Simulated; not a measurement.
# CuO: relaxation of cell and atoms with PBE+U

CuO:

```
CELL_PARAMETERS angstrom
-2.34185 1.71130 0.00000
0.85003 0.00000 -5.05787
-2.34185 -5.13390 0.00000
ATOMIC_POSITIONS crystal
Cu 0.24800 0.00060 0.24330
Cu 0.74800 0.00060 0.74330
Cu 0.99800 0.50060 0.49330
Cu 0.49800 0.50060 0.99330
O 0.70720 0.75060 0.28410
O 0.20720 0.75060 0.78410
O 0.78880 0.25060 0.20250
O 0.30482 0.24579 0.75612
```

```
Program             : unnamed code
Task                : relaxation of cell and atoms
Functional          : PBE
Potentials or basis : built-in PAW
Cutoff              : 420 eV (not typed: the program's choice for these potentials)
k mesh              : 9 × 5 × 5
Occupations         : fermi-dirac, width 0.05 eV
Spin                : no spin polarisation
Hubbard terms       : Cu d U = 5.3 eV
Hubbard projectors  : ortho-atomic (the default)
Double counting     : fll (the default)
```

```json
{
 "Relaxed volume": "11.43 Å³/atom",
 "Relaxed cell": "a = 2.972 Å, b = 5.177 Å, c = 6.623 Å, α = 90.01°, β = 116.16°, γ = 90.00°",
 "Space group after relaxing (to 0.05 Å)": "Cccm (No. 66)",
 "Energy gained by relaxing": "89.1 meV/atom",
 "Ionic steps": "23",
 "Pressure after relaxing": "0.0 GPa",
 "Band gap on the k mesh": "none (metal or under the smearing width)"
}
```

Step by step:
```
step  energy change (eV)  largest force (eV/Å)  volume (Å³)
   1              0.0000                2.7499        81.08
   2             -0.3091                1.8086        84.57
   3             -0.5164                0.3822        88.12
   4             -0.5450                0.0142        88.02
   5             -0.5446                0.0049        88.38
   6             -0.5451                0.0014        88.30
   7             -0.6257                0.0020        88.30
   8             -0.6581                0.0062        89.98
   9             -0.6603                0.0307        91.01
  10             -0.6633                0.0059        90.63
  11             -0.6630                0.0025        90.69
  12             -0.6922                0.0031        90.69
  13             -0.7007                0.0078        91.09
  14             -0.7013                0.0050        91.36
  15             -0.7016                0.0126        91.30
  16             -0.7017                0.0005        91.29
  17             -0.7088                0.0011        91.29
  18             -0.7106                0.0040        91.36
  19             -0.7103                0.0009        91.47
  20             -0.7104                0.0010        91.43
  21             -0.7119                0.0010        91.43
  22             -0.7122                0.0009        91.46
  23             -0.7125                0.0009        91.46
```

Final structure:
```cif
data_structure
_symmetry_space_group_name_H-M 'P 1'
_symmetry_Int_Tables_number 1
_cell_length_a 2.9719
_cell_length_b 5.1768
_cell_length_c 6.6234
_cell_angle_alpha 90.014
_cell_angle_beta 116.162
_cell_angle_gamma 90.005
_cell_volume 91.46
loop_
_atom_site_label
_atom_site_type_symbol
_atom_site_fract_x
_atom_site_fract_y
_atom_site_fract_z
_atom_site_occupancy
Cu1 Cu 0.25003 0.00000 0.25001 1
Cu2 Cu 0.75000 0.00000 0.75001 1
Cu3 Cu 0.99999 0.50000 0.50000 1
Cu4 Cu 0.49999 0.50000 0.00000 1
O1 O 0.75003 0.74973 0.25008 1
O2 O 0.25000 0.74974 0.75007 1
O3 O 0.74999 0.25027 0.24992 1
O4 O 0.24997 0.25027 0.74992 1
```

Levels at points of the mesh, in eV from the Fermi level:
| k point | band 46 | band 47 | band 48 | band 49 | band 50 | band 51 | band 52 | band 53 | band 54 | band 55 |
| --- | --- | --- | --- | --- | --- | --- | --- | --- | --- | --- |
| (0.00, 0.00, 0.00) | -2.45 | -1.93 | -1.78 | 0.31 | 0.56 | 0.70 | 0.72 | 1.68 | 4.41 | 6.25 |

Eigenvalues of the final occupation matrices:
```
  site  spin  trace               eigenvalues
site 1     1   4.76  0.80 0.97 0.99 0.99 1.00
site 2     1   4.76  0.80 0.97 0.99 0.99 1.00
site 3     1   4.76  0.80 0.97 0.99 1.00 1.00
site 4     1   4.76  0.80 0.97 0.99 1.00 1.00
```

Run time: 11 min on 4 threads of Arm Neoverse V1, on a shared host, peak memory 1 GiB.

Caveat: the plane-wave basis is chosen anew once the cell has moved, so the energies of steps on either side of that aren't comparable; the pressure holds a Pulay correction of +0.6 GPa for the finite cutoff; the volume moved by +13 % from the deposited cell, more than functionals usually miss; the run has no spin polarisation; U without spin polarisation on a metal has little footing. Zero-point motion and thermal expansion aren't in these numbers.
